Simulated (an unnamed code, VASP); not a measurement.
**One calculation of MgGe, two programs**

INCAR

```
PREC = Accurate
ENCUT = 520
EDIFF = 1E-6
ISMEAR = 0
SIGMA = 0.1
LREAL = False
LASPH = True
NELM = 100
ALGO = Normal
ISIF = 2
LWAVE = False
LCHARG = False
GGA = PS
NBANDS = 15
```

The input KPOINTS:

```
Automatic mesh
0
Gamma
  6 6 6
```

Contents of POSCAR:

```
MgGe
1.0
    0.0000000000      2.7752307617      2.7752307617
    2.7752307617      0.0000000000      2.7752307617
    2.7752307617      2.7752307617      0.0000000000
Mg Ge
1 1
Direct
    0.0000000000      0.0000000000      0.0000000000
    0.5000000000      0.5000000000      0.5000000000
```

Input for the unnamed code:

```yaml
crystal:
  lattice:
    - [0.0, 2.7752307617, 2.7752307617]
    - [2.7752307617, 0.0, 2.7752307617]
    - [2.7752307617, 2.7752307617, 0.0]
  atoms:
    - { symbol: Mg, position: [0.0, 0.0, 0.0] }
    - { symbol: Ge, position: [0.5, 0.5, 0.5] }
basis:
  ecutwfc: 420
kpoints:
  mp_grid: { grid: [6, 6, 6] }
hamiltonian:
  xc: pbesol
scf:
  occupations: { method: gaussian, width: 0.1 }
output:
  forces: true
  stress: true
  eigenvalues: true
```

Alike in both runs: task single point; functional PBEsol; k mesh 6 × 6 × 6; occupations gaussian, width 0.1 eV; no spin polarisation.

```csv
,VASP,unnamed code
version,VASP 6.6.1,unnamed code
potentials or method,"VASP PAW PBE potentials, release 64 (Mg, Ge_d)","scalar-relativistic, plane waves, PAW"
plane-wave cutoff (eV),520,420
valence electrons in the cell,16,24
```

```tsv
	VASP	unnamed code	unnamed code less VASP
gap on the k mesh at the Fermi level (eV)	none	none	-
pressure (GPa)	-0.4	-0.4	+0.02
```

A gap of «none» marks a metal or a gap that the smearing closes. The two sets of potentials don't hold the same shells in valence.

Caveats: the PAW data sets were made with another functional, which shifts forces and pressure a little (VASP).

Time and hardware:

- unnamed code: 2.9 s of wall time on 1 thread (processor not recorded), started by `dft run input.yaml --threads 1 --pin off --max-ram 1331MiB --backend cpu --events-out ev --progress --plain --runs-dir out`.

Each run was timed once on a host shared with other jobs, which can slow it. A time includes anything else that the run computed. The unnamed code was a development build. These times show the scale of the cost.
